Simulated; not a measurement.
LaSF: phonon entropy and phonon heat capacity against temperature

Results calculated with an electronic-structure code, not measured. Plane-wave density functional theory, PAW datasets, Gaussian smearing 0.05 eV: harmonic lattice thermodynamics at fixed volume from displacements in the supercell given; kB is Boltzmann's constant.

Structure of every row (space group P4/nmm, No. 129):
```
cell vectors (Å)
   4.0041     0.0000     0.0000
   0.0000     4.0041     0.0000
   0.0000     0.0000     6.9017
atoms (fractions of the cell vectors)
La  0.50000  0.00000  0.23030
La  0.00000  0.50000  0.76970
S   0.50000  0.00000  0.65000
S   0.00000  0.50000  0.35000
F   0.00000  0.00000  0.00000
F   0.50000  0.50000  0.00000
```

Settings of every row: paw set soft_2; functional PBEsol; spin treatment none; moment partition spheres; spin axis none; wave cutoff 420 eV; SCF start atoms; lower state search light; symmetry use detected; k mesh of unit cell 6x6x4; supercell 2x2x1.

Atom first moment, atom hubbard u: 0 on all atoms.

| row | temperature (K) | phonon entropy (kB per atom) | phonon heat capacity (kB per atom) | phonon free energy (meV per atom) |
| --- | --- | --- | --- | --- |
| 1 | 200 | ? | ? | ? |
| 2 | 300 | 3.546 | 2.766 | -7.78 |
| 3 | 400 | 4.357 | 2.864 | -41.98 |
| 4 | 500 | 5.002 | 2.912 | -82.4 |
| 5 | 600 | 5.535 | 2.938 | -127.86 |
| 6 | 700 | 5.989 | 2.954 | -177.56 |
| 7 | 800 | 6.384 | 2.965 | -230.92 |
| 8 | 900 | 6.734 | 2.972 | -287.47 |
| 9 | 1000 | 7.048 | 2.977 | -346.87 |

Question: what phonon entropy and phonon heat capacity should row 1 give?

Worked fit of phonon entropy. Entropy rises as the heat capacity times the change of ln T, so take t = ln(T / 300 K). The shown rows have t = 0, 0.2877, 0.5108, 0.6931, 0.8473, 0.9808, 1.0986, 1.204. Least squares give phonon entropy = 3.544 + 2.8154 × t + 0.08025 × t² kB per atom; a straight line predicts inner rows, each left out in turn, worse (root mean square 0.01 against 0.0026 kB per atom). The rows lie off it by 0.002, -0.004, -0.001, 0.001, 0.002, 0.001, 0.000, -0.002. The withheld row has t = -0.4055, so the fit gives 3.544 + 2.8154 × (-0.4055) + 0.08025 × (-0.4055)² = 2.416 kB per atom.

The calculation gave 2.47 kB per atom. The fit lies 0.054 kB per atom (2.2 % of the value, 1.2 % of the column's range) below it; its largest miss of a shown row is 0.004 kB per atom. This row lies beyond the range of the fit.

Worked fit of phonon heat capacity. At high temperature a harmonic heat capacity falls short of its limit by a term in 1/T², so take t = (100 K / T)². The shown rows have t = 0.11111, 0.0625, 0.04, 0.02778, 0.02041, 0.01562, 0.01235, 0.01. Least squares give phonon heat capacity = 2.9995 − 2.247 × t + 1.307 × t² kB per atom; a straight line predicts inner rows, each left out in turn, worse (root mean square 0.0014 against 0.00029 kB per atom). All shown rows lie on it to the printed digit. The constant, 2.9995 kB per atom, is to be held against the harmonic limit of 3 k_B an atom. The withheld row has t = 0.25, so the fit gives 2.9995 − 2.247 × (0.25) + 1.307 × (0.25)² = 2.519 kB per atom.

The calculation gave 2.513 kB per atom. The fit lies 0.006 kB per atom (1.3 % of the column's range) above it; its largest miss of a shown row is 0.000 kB per atom. This row lies beyond the range of the fit.

The other values of row 1: phonon free energy 18.38 meV per atom.

Cost: the PBEsol phonon run behind this took 2 min of wall time on 4 threads of Arm Neoverse V1, with a peak memory of 1.7 GiB. Launch command: `dft run input.yaml --threads 4 --pin off --max-ram 8192MiB --backend cpu --events-out ev --progress --plain --runs-dir out`. The host was shared, so the time is rough. The program was a development build.
